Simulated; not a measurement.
## K₂TeCl₆, single run

Input:

```yaml
crystal:
  lattice:
    - [0.0, 7.107175, 0.0]
    - [7.107175, 0.0, 0.0]
    - [3.553587, 3.553587, -5.025575]
  atoms:
    - { symbol: Te, position: [0.0, 0.0, 0.0] }
    - { symbol: K, position: [0.25, 0.75, 0.5] }
    - { symbol: K, position: [0.75, 0.25, 0.5] }
    - { symbol: Cl, position: [0.25, 0.25, 0.5] }
    - { symbol: Cl, position: [0.75, 0.75, 0.5] }
    - { symbol: Cl, position: [0.251, 0.251, 0.0] }
    - { symbol: Cl, position: [0.251, 0.749, 0.0] }
    - { symbol: Cl, position: [0.749, 0.749, 0.0] }
    - { symbol: Cl, position: [0.749, 0.251, 0.0] }
  symmetry: { tolerance: 0.0003 }
kpoints:
  mp_grid: { grid: [4, 4, 4], shift: [0, 0, 0] }
magnetization:
  spin_polarized: false
scf:
  occupations: { method: fermi_dirac }
hamiltonian:
  pseudopotentials: { kind: paw }
  xc: pbe
basis:
  ecutwfc: 420
  ecutrho_ratio: 9
output:
  forces: true
  stress: true
  eigenvalues: true
```

Launch command:

```bash
dft run input.yaml --threads 1 --pin off --max-ram 2560MiB --backend cpu --events-out ev --progress --plain --runs-dir out
```

Origin of the cell: a database entry, scaled a little.

The smearing width isn't typed, so it takes its default of 0.1 eV.

Output (shortened):

```
SCF iter   1: F=—  HF=-16543.632385 eV  Δρ=5.10e-4  dr2=4.40e-4  defer=8
SCF iter   2: F=—  HF=-16543.630121 eV  Δρ=2.79e-4  dr2=1.44e-4  defer=9
SCF iter   3: F=—  HF=-16543.630116 eV  Δρ=1.64e-4  dr2=2.65e-5  defer=3
SCF iter   4: F=—  HF=-16543.630022 eV  Δρ=2.78e-5  dr2=1.26e-6  defer=3
SCF iter   5: F=—  HF=-16543.630024 eV  Δρ=1.19e-5  dr2=7.79e-7  defer=3
SCF iter   6: F=-16543.630024 eV  HF=-16543.630024 eV  Δρ=4.32e-6  dr2=8.52e-8
SCF 1 converged in 6 iterations: F = -16543.630024 eV  dr2 = 8.52e-8
SCF converged after 6 iterations
Free energy (F): -16543.630024 eV
Harris-Foulkes:  -16543.630024 eV  (|F-HF|=7.01e-8)
Internal energy: -16543.630020 eV  (E = F + TS)
E sigma→0 (E₀):  -16543.630022 eV
Entropy (-TS):   -0.000004 eV (-0.000 meV/atom)
Fermi energy:    4.491752 eV
--- Per-component energies (eV) ---
  E_band       = -681.243894
  E_kinetic    = 1656.237863
  E_local      = -4599.338282  (includes V_loc(G=0)·N_el)
  E_nonlocal   = -114.988641
  E_hartree    = 1979.587799
  E_xc         = -1039.052947
  E_vxc        = -1167.850953  (∫ρ·V_xc dr)
  E_paw        = -10178.995235  (= ΣΔE_a)
  E_vpaw       = -414.484142  (= ΣTr[D̂ρ^β])
  E_aug_tail   = 0.000018  (compensation charges beyond the density's cutoff)
  E_ewald      = -4247.080595
  E_smearing   = -0.000004  (= −TS)
  Σ components = -16543.630024   (vs F -16543.630024, Δ=0.00e0)
--- Forces (eV/Å), atoms counted from 1 ---
  atom   1  Te    -0.000000    -0.000000     0.000000
  atom   2  K     -0.000000    -0.000000    -0.000000
  atom   3  K      0.000000     0.000000     0.000000
  atom   4  Cl     0.000000     0.000000     0.359659
  atom   5  Cl    -0.000000    -0.000000    -0.359659
  atom   6  Cl     0.192107     0.192107    -0.000000
  atom   7  Cl    -0.192107     0.192107     0.000000
  atom   8  Cl    -0.192107    -0.192107     0.000000
  atom   9  Cl     0.192107    -0.192107    -0.000000
  max |Σ_I F_I| component: 8.33e-17 eV/Å
--- Stress (GPa, compression-positive) ---
        2.198089       0.000000       0.000000
        0.000000       2.198089       0.000000
        0.000000       0.000000       2.434347
  P = ⅓ Tr σ = 2.2768 GPa (22.768 kbar)
```

Caveats: no spin-orbit coupling, though heavy elements are present.

The run took 12 s on 1 thread of Arm Neoverse V1, on a shared host, peak memory 0.75 GiB, from the program's own first density.
